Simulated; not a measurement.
Runs of the program on GdIn3. Symmetry: Pm-3m, No. 221, cubic system. The conventional cell has a = 4.639 Å, b = 4.639 Å, c = 4.639 Å, α = 90.00°, β = 90.00°, γ = 90.00°. Gd (site symmetry m-3m) is surrounded by 12 In at 3.28 Å. Around In (site symmetry 4/mmm) lie 4 Gd at 3.28 Å and 8 In at 3.28 Å. The cell comes from a database or a generator and needn't be the stable form of this composition.

| cell | target pressure (GPa) | gap on the mesh (eV) | pressure (GPa) | moment (μB) |
| --- | --- | --- | --- | --- |
| relaxed to 5 GPa | 5 | none | 5.0 | 7.01 |
| relaxed to 20 GPa | 20 | none | 20.0 | 6.83 |
| relaxed to 2 GPa | 2 | none | 2.0 | 7.02 |
| relaxed to 30 GPa | 30 | none | 30.0 | (a) |
| relaxed | 0 | none | 0.0 | 7.02 |

Alike in all rows: task relaxation of cell and atoms; level PBE; potentials or basis built-in PAW; spin collinear, ferromagnetic start; k mesh 6 × 6 × 6; cutoff (eV) 420; smearing fermi-dirac 0.05 eV.

Q: Estimate the missing entries.

A: (a) 6.84.

Caveats: the plane-wave basis is chosen anew once the cell has moved, so the energies of steps on either side of that aren't comparable; spin-orbit coupling is left out, which moves the levels of the heavy elements; without U or exact exchange the f levels are misplaced, which can shift volumes.

A k mesh can miss the band edges, and the runs leave out spin-orbit coupling on Gd, In.

A gap of «none» marks a metal or a gap under the smearing width.

Time and hardware: 5 timed runs behind this (PBE cell relaxation; inputs of 4 atoms) needed 20 to 30 s of wall time each (median 27 s), on 2 threads of Arm Neoverse V2. Launch command: `dft run input.yaml --threads 2 --pin off --max-ram 5632MiB --backend cpu --events-out ev --progress --plain --runs-dir out`. The hosts were shared with other jobs. The program was a development build.
